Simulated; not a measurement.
# MnSe (Fm-3m): equation of state

One table from this session's results is given with a row withheld; the runs are named, their logs left out.

The COD entry's cell or inner coordinates are ideal or old and differ from later refinements, so a difference from it is no clean test against experiment.

Computed with an electronic-structure code (DFT r²SCAN, scalar-relativistic, plane waves, PAW, unless a step's input says otherwise).

## The starting structure

The structure is trigonal, space group R-3m (No. 166). Conventional cell: a = 3.838 Å, b = 3.838 Å, c = 9.379 Å, α = 90.00°, β = 90.00°, γ = 120.00°. Mn (site symmetry -3m) has 6 Se at 2.71 Å as nearest neighbours. Se (site symmetry -3m) has 6 Mn at 2.71 Å as nearest neighbours.

As a file:

```
Mn Se
1.0
    -2.70532   -2.70532    5.41902
    -5.41902   -2.70532    2.70532
    -2.70532   -5.41902    2.70532
Mn Se
2 2
Direct
  0.00000 0.00000 0.00000
  0.50000 0.50000 0.50000
  0.25000 0.25000 0.25000
  0.75000 0.75000 0.75000
```

This cell comes from an earlier session at r²SCAN: 19.938 Å³/atom at -0.04 GPa, on a 8×8×8 mesh. The large moments point both ways and cancel.

Volume factors to run: 0.980, 1.020, 0.960, 1.040.

The first run:

Input file input.yaml:

```yaml
crystal:
  lattice:
    - [-2.6871656001, -2.6871656001, 5.3826505588]
    - [-5.3826505588, -2.6871656001, 2.6871656001]
    - [-2.6871656001, -5.3826505588, 2.6871656001]
  atoms:
    - { symbol: Mn, position: [0.0, 0.0, 0.0], spin: 4.81 }
    - { symbol: Se, position: [1.2500000001, -0.7499999999, -0.7499999999] }
    - { symbol: Mn, position: [0.5, 0.5, 0.5], spin: -4.81 }
    - { symbol: Se, position: [1.7499999999, -0.2500000001, -0.2500000001] }
basis:
  ecutwfc: 500
  ecutrho_ratio: 4
kpoints:
  mp_grid: { grid: [8, 8, 8] }
hamiltonian:
  xc: r2scan
scf:
  occupations: { method: gaussian, width: 0.05 }
output:
  forces: true
  stress: true
  eigenvalues: true
  populations: true
magnetization:
  spin_polarized: true
relax:
  f_tol: 0.01
  max_steps: 40
  cell: { stress_tol: 0.1, fix: [volume] }
```

Started as:

```bash
dft run input.yaml --threads 2 --pin off --max-ram 5120MiB --backend cpu --events-out ev --progress --plain --runs-dir out
```

Steps of the session up to this table: Scaling the volume by 0.980; Scaling the volume by 1.020; Volume × 0.960; Volume × 1.040.

One table of the session follows, with a row left open; its other results are not shown here.

It belongs to the step «Energy and pressure against volume». 

```
volume (Å³/atom)  energy (meV/atom)  pressure (GPa)  gap (eV)  moment of atom 1 (μB)
          19.140               7.50            3.16      1.37                   4.32
          19.539               1.76            1.48      1.45                   4.35
          19.938               0.00           -0.04      1.51                   4.37
          20.337                  ?               ?         ?                      ?
          20.735               6.93           -2.66      1.63                   4.42
```

Q: Estimate the row for volume (Å³/atom) = 20.337 from the others.

Worked estimate for «energy (meV/atom)». A straight line through the neighbours (19.938, 0.00) and (20.735, 6.93) gives 0.00 + (6.93 − 0.00) × (20.337 − 19.938) / (20.735 − 19.938) = 3.47; a parabola fitted to 3 rows on both sides gives 1.73.

As computed: energy (meV/atom): 1.84; pressure (GPa): -1.42; gap (eV): 1.57; moment of atom 1 (μB): 4.39. In «energy (meV/atom)» the line misses by +1.63 and the parabola by -0.11.

Caveats from the session: Warnings in the runs' records: anti translation declined, stability check not made.

Time and hardware: 5 of the runs behind this (inputs of 4 atoms) took 52 to 85 s of wall time each (median 60 s), on 2 threads of Intel Xeon Platinum 8488C (Sapphire Rapids). The hosts were shared with other jobs. The program was a development build.
